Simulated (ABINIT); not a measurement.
# InTe (Fm-3m) in ABINIT: convergence with pawecutdg

Aim: find how far pawecutdg must go before the results for InTe settle, at BLYP. This setting moves, with any that are tied to it; all else stays.

All numbers are computed with ABINIT 10.8.3 (patched build); they aren't measurements. Logs are shortened: lines on timing, memory, paths and dates and some standing lists are left out, and cuts for length are marked. The log counts tension as positive stress, the text compression.

**1. The crystal as given**

It takes space group Fm-3m (No. 225, cubic). The conventional cell has a = 6.160 Å, b = 6.160 Å, c = 6.160 Å, α = 90.00°, β = 90.00°, γ = 90.00°. Te (site symmetry m-3m) is surrounded by 6 In at 3.08 Å. Around In (site symmetry m-3m) lie 6 Te at 3.08 Å.

**2. With pawecutdg 22.7**

The input, run.abi:

```
pp_dirpath "./"
pseudos "Te.GGA_PBE-JTH.xml, In.GGA_PBE-JTH.xml"

acell 8.231227049 8.231227049 8.231227049
rprim
     0.0000000000     0.7071067812     0.7071067812
     0.7071067812     0.0000000000     0.7071067812
     0.7071067812     0.7071067812     0.0000000000
ntypat 2
znucl 52 49
natom 2
typat 1 2
xred
     0.5000000000     0.5000000000     0.5000000000
     0.0000000000     0.0000000000     0.0000000000

ecut 598.650497 eV
pawecutdg 22.7
pawxcdev 0

kptopt 1
ngkpt 8 8 8
nshiftk 1
shiftk 0.0 0.0 0.0

ixc -106131

nband 14
occopt 6
tsmear 0.00183747

nstep 100
tolvrs 1.0e-9

iomode 3
prtwf 0
prtden 0
prteig 0
prtebands 0
enunit 1
```

Potentials or basis: JTH PAW PBE v2.0.

On the command line:

```sh
$ abinit run.abi > log 2>&1
```

run.abo:

```text
.Version 10.8.3 of ABINIT
 Symmetries : space group Fm -3 m (#225); Bravais cF (face-center cubic)
================================================================================
 Values of the parameters that define the memory need of the present run
     intxc =       0    ionmov =       0      iscf =      17    lmnmax =      18
     lnmax =       6     mgfft =      36  mpssoang =       3    mqgrid =    3001
     natom =       2  nloc_mem =       2    nspden =       1   nspinor =       1
    nsppol =       1      nsym =      48    n1xccc =       1    ntypat =       2
    occopt =       6   xclevel =       2
       mpw =        1964          nfft =       46656          nkpt =          29
 PAW method is used; the additional fine FFT grid is defined by:
   mgfftf=        36    nfftf =     46656
================================================================================
================================================================================

--------------------------------------------------------------------------------
------------- Echo of variables that govern the present computation ------------
--------------------------------------------------------------------------------
 -outvars: echo values of preprocessed input variables --------
            acell      8.2312270490E+00  8.2312270490E+00  8.2312270490E+00 Bohr
              amu      1.27600000E+02  1.14820000E+02
             ecut      2.20000000E+01 Hartree
           enunit           1
              ixc     -106131
         kptrlatt        8    0    0      0    8    0      0    0    8
          kptrlen      6.58498164E+01
            natom           2
            nband          14
            ngfft          36      36      36
          ngfftdg          36      36      36
             nkpt          29
            nstep         100
             nsym          48
           ntypat           2
           occopt           6
        pawecutdg      2.27000000E+01 Hartree
         pawxcdev           0
           prtden           0
        prtebands           0
           prteig           0
            prtwf           0
            rprim      0.0000000000E+00  7.0710678120E-01  7.0710678120E-01
                       7.0710678120E-01  0.0000000000E+00  7.0710678120E-01
                       7.0710678120E-01  7.0710678120E-01  0.0000000000E+00
          spgroup         225
           tolvrs      1.00000000E-09
           tsmear      1.83747000E-03 Hartree
            typat      1  2
           useylm           1
           xangst      3.0799999980E+00  3.0799999980E+00  3.0799999980E+00
                       0.0000000000E+00  0.0000000000E+00  0.0000000000E+00
            xcart      5.8203564639E+00  5.8203564639E+00  5.8203564639E+00
                       0.0000000000E+00  0.0000000000E+00  0.0000000000E+00
             xred      5.0000000000E-01  5.0000000000E-01  5.0000000000E-01
                       0.0000000000E+00  0.0000000000E+00  0.0000000000E+00
            znucl       52.00000   49.00000

================================================================================

 chkinp: Checking input parameters for consistency.

================================================================================
[... 113 lines left out ...]
       0.500000000000      0.500000000000      0.500000000000
       0.000000000000      0.000000000000      0.000000000000
 rms dE/dt=  0.0000E+00; max dE/dt=  0.0000E+00; dE/dt below (all hartree)
    1       0.000000000000      0.000000000000      0.000000000000
    2       0.000000000000      0.000000000000      0.000000000000

 cartesian coordinates (angstrom) at end:
    1      3.07999999796203     3.07999999796203     3.07999999796203
    2      0.00000000000000     0.00000000000000     0.00000000000000

 cartesian forces (hartree/bohr) at end:
    1     -0.00000000000000    -0.00000000000000    -0.00000000000000
    2     -0.00000000000000    -0.00000000000000    -0.00000000000000
 frms,max,avg= 0.0000000E+00 0.0000000E+00   0.000E+00  0.000E+00  0.000E+00 h/b

 cartesian forces (eV/Angstrom) at end:
    1     -0.00000000000000    -0.00000000000000    -0.00000000000000
    2     -0.00000000000000    -0.00000000000000    -0.00000000000000
 frms,max,avg= 0.0000000E+00 0.0000000E+00   0.000E+00  0.000E+00  0.000E+00 e/A
 length scales=  8.231227049000  8.231227049000  8.231227049000 bohr
              =  4.355777769144  4.355777769144  4.355777769144 angstroms
 Fermi (or HOMO) energy (eV) =  -0.74692   Average Vxc (eV)=  -9.08058
 Eigenvalues (   eV  ) for nkpt=  29  k points:
 kpt#   1, nband= 14, wtk=  0.00195, kpt=  0.0000  0.0000  0.0000 (reduced coord)
 -15.59534  -15.59534  -15.56949  -15.56949  -15.56949  -13.45856   -3.18191   -2.46219
  -2.46219   -2.46219    4.60775    4.60782    4.60824    5.07523
 prteigrs : prtvol=0 or 1, do not print more k-points.

--- !EnergyTerms
iteration_state     : {dtset: 1, }
comment             : Components of total free energy in Hartree
kinetic             :  1.64922865415134E+01
hartree             :  2.32585971193721E+01
xc                  : -1.14917195613038E+01
Ewald energy        : -4.76729845545102E+01
psp_core            :  6.54353032405895E+00
local_psp           : -6.31069696318024E+01
PAW spherical_terms :  9.71854758381728E+00
internal            : -6.62587121788547E+01
'-kT*entropy'       : -2.81204523420540E-05
total_energy        : -6.62587402993071E+01
total_energy_eV     : -1.80299217445659E+03
...

--- !EnergyTermsDC
iteration_state     : {dtset: 1, }
comment             : '"Double-counting" decomposition of free energy'
band_energy         : -7.71200318788758E+00
Ewald energy        : -4.76729845545102E+01
psp_core            :  6.54353032405895E+00
xc_dc               : -2.71601428118432E+01
PAW spherical_terms :  9.74286222023363E+00
internal            : -6.62587380099484E+01
'-kT*entropy'       : -2.81204523420540E-05
total_energy_dc     : -6.62587661304008E+01
total_energy_dc_eV  : -1.80299287735646E+03
...

--- !EnergyTermsWithPAWCore
iteration_state     : {dtset: 1, }
comment             : 'Components of total free energy, including PAW core contributions'
Total energy        : -1.26775464125797E+04
Total energy DC     : -1.26775464384107E+04
Total energy (eV)   : -3.44973612084056E+05
Total energy DC (eV): -3.44973612786956E+05
...

 Cartesian components of stress tensor (hartree/bohr^3)
  sigma(1 1)= -2.41130606E-04  sigma(3 2)=  0.00000000E+00
  sigma(2 2)= -2.41130606E-04  sigma(3 1)=  0.00000000E+00
  sigma(3 3)= -2.41130606E-04  sigma(2 1)=  0.00000000E+00

-Cartesian components of stress tensor (GPa)         [Pressure=  7.0943E+00 GPa]
- sigma(1 1)= -7.09430735E+00  sigma(3 2)=  0.00000000E+00
- sigma(2 2)= -7.09430735E+00  sigma(3 1)=  0.00000000E+00
- sigma(3 3)= -7.09430735E+00  sigma(2 1)=  0.00000000E+00

== END DATASET(S) ==============================================================
================================================================================

 -outvars: echo values of variables after computation  --------
            acell      8.2312270490E+00  8.2312270490E+00  8.2312270490E+00 Bohr
           etotal     -6.6258766130E+01
            fcart     -0.0000000000E+00 -0.0000000000E+00 -0.0000000000E+00
                      -0.0000000000E+00 -0.0000000000E+00 -0.0000000000E+00
            rprim      0.0000000000E+00  7.0710678120E-01  7.0710678120E-01
                       7.0710678120E-01  0.0000000000E+00  7.0710678120E-01
                       7.0710678120E-01  7.0710678120E-01  0.0000000000E+00
           strten     -2.4113060585E-04 -2.4113060585E-04 -2.4113060585E-04
                       0.0000000000E+00  0.0000000000E+00  0.0000000000E+00
           xangst      3.0799999980E+00  3.0799999980E+00  3.0799999980E+00
                       0.0000000000E+00  0.0000000000E+00  0.0000000000E+00
             xred      5.0000000000E-01  5.0000000000E-01  5.0000000000E-01
                       0.0000000000E+00  0.0000000000E+00  0.0000000000E+00
 Calculation completed.
```

It took 24 s on 1 thread of Arm Neoverse V1, shared host; peak memory 0.12 GiB.

Results:

```yaml
Free_energy: -1802.9929 eV
Pressure: 7.1 GPa
Band_gap_on_the_k_mesh: none (metal or under the smearing width)
Valence_electrons_inside_the_program's_atomic_spheres: Te 3.16; In 11.13
```

**3. With pawecutdg 26.4**

Edit run.abi of step 2 so:

```diff
@@ -17,3 +17,3 @@
 ecut 598.650497 eV
-pawecutdg 22.7
+pawecutdg 26.4
 pawxcdev 0
```

Potentials or basis: JTH PAW PBE v2.0.

On the command line:

```sh
$ abinit run.abi > log 2>&1
```

It took 25 s on 1 thread of Arm Neoverse V1, shared host; peak memory 0.12 GiB.

Results (log left out):

| Quantity | Value |
| --- | --- |
| Free energy | -1802.9956 eV |
| Pressure | 7.0 GPa |
| Band gap on the k mesh | none (metal or under the smearing width) |
| Valence electrons inside the program's atomic spheres | Te 3.17; In 11.14 |

**4. With pawecutdg 33**

Edit run.abi of step 3 so:

```diff
@@ -17,3 +17,3 @@
 ecut 598.650497 eV
-pawecutdg 26.4
+pawecutdg 33.0
 pawxcdev 0
```

On the command line:

```sh
$ abinit run.abi > log 2>&1
```

It took 27 s on 1 thread of Arm Neoverse V1, shared host; peak memory 0.12 GiB.

The run converged. Its results:

| Quantity | Value |
| --- | --- |
| Free energy | -1802.9948 eV |
| Pressure | 7.0 GPa |
| Band gap on the k mesh | none (metal or under the smearing width) |
| Valence electrons inside the program's atomic spheres | Te 3.15; In 11.14 |

**5. With pawecutdg 39.6**

Edit run.abi of step 4 so:

```diff
@@ -17,3 +17,3 @@
 ecut 598.650497 eV
-pawecutdg 33.0
+pawecutdg 39.6
 pawxcdev 0
```

On the command line:

```sh
$ abinit run.abi > log 2>&1
```

Run time: 27 s. Hardware: 1 thread of Arm Neoverse V1, shared host; peak memory 0.13 GiB.

The run converged. Its results:

```yaml
Free_energy: -1802.9947 eV
Pressure: 7.0 GPa
Band_gap_on_the_k_mesh: none (metal or under the smearing width)
Valence_electrons_inside_the_program's_atomic_spheres: Te 3.18; In 11.13
```

**6. With pawecutdg 48.4**

Edit run.abi of step 5 so:

```diff
@@ -17,3 +17,3 @@
 ecut 598.650497 eV
-pawecutdg 39.6
+pawecutdg 48.4
 pawxcdev 0
```

Potentials or basis: JTH PAW PBE v2.0.

On the command line:

```sh
$ abinit run.abi > log 2>&1
```

Wall time 27 s (1 thread of Arm Neoverse V1, shared host); peak memory 0.14 GiB.

Results (log left out):

* Free energy: -1802.9953 eV
* Pressure: 7.0 GPa
* Band gap on the k mesh: none (metal or under the smearing width)
* Valence electrons inside the program's atomic spheres: Te 3.19; In 11.12

**7. With pawecutdg 59.4**

Edit run.abi of step 6 so:

```diff
@@ -17,3 +17,3 @@
 ecut 598.650497 eV
-pawecutdg 48.4
+pawecutdg 59.4
 pawxcdev 0
```

On the command line:

```sh
$ abinit run.abi > log 2>&1
```

Wall time 27 s (1 thread of Arm Neoverse V1, shared host); peak memory 0.15 GiB.

The run converged. Its results:

| Property | Result |
| --- | --- |
| Free energy | -1802.9951 eV |
| Pressure | 7.0 GPa |
| Band gap on the k mesh | none (metal or under the smearing width) |
| Valence electrons inside the program's atomic spheres | Te 3.18; In 11.14 |

**8. With pawecutdg 72.6**

Edit run.abi of step 7 so:

```diff
@@ -17,3 +17,3 @@
 ecut 598.650497 eV
-pawecutdg 59.4
+pawecutdg 72.6
 pawxcdev 0
```

On the command line:

```sh
$ abinit run.abi > log 2>&1
```

It took 27 s on 1 thread of Arm Neoverse V1, shared host; peak memory 0.17 GiB.

Results (log left out):

```
Free energy                                           : -1802.9952 eV
Pressure                                              : 7.0 GPa
Band gap on the k mesh                                : none (metal or under the smearing width)
Valence electrons inside the program's atomic spheres : Te 3.16; In 11.13
```

**9. Result**

```
pawecutdg  energy less the tightest run (meV/atom)  pressure (GPa)  SCF cycles  CPU time (s)  peak memory (GiB)
     22.7                                     1.16            7.09           9            24               0.12
     26.4                                    -0.17            7.03           9            25               0.12
       33                                     0.20            6.98          10            27               0.12
     39.6                                     0.23            6.97          10            27               0.13
     48.4                                    -0.03            6.99          10            27               0.14
     59.4                                     0.07            7.00          10            27               0.15
     72.6                                     0.00            6.99          10            27               0.17
```

Against the tightest run, the energy stays within 1 meV/atom from 26.4 on; the pressure stays within 0.1 GPa from 26.4 on. The tightest run that finished is the yardstick and may itself not be fully converged.

Caveats: the PAW data sets were made with another functional, which shifts forces and pressure a little.
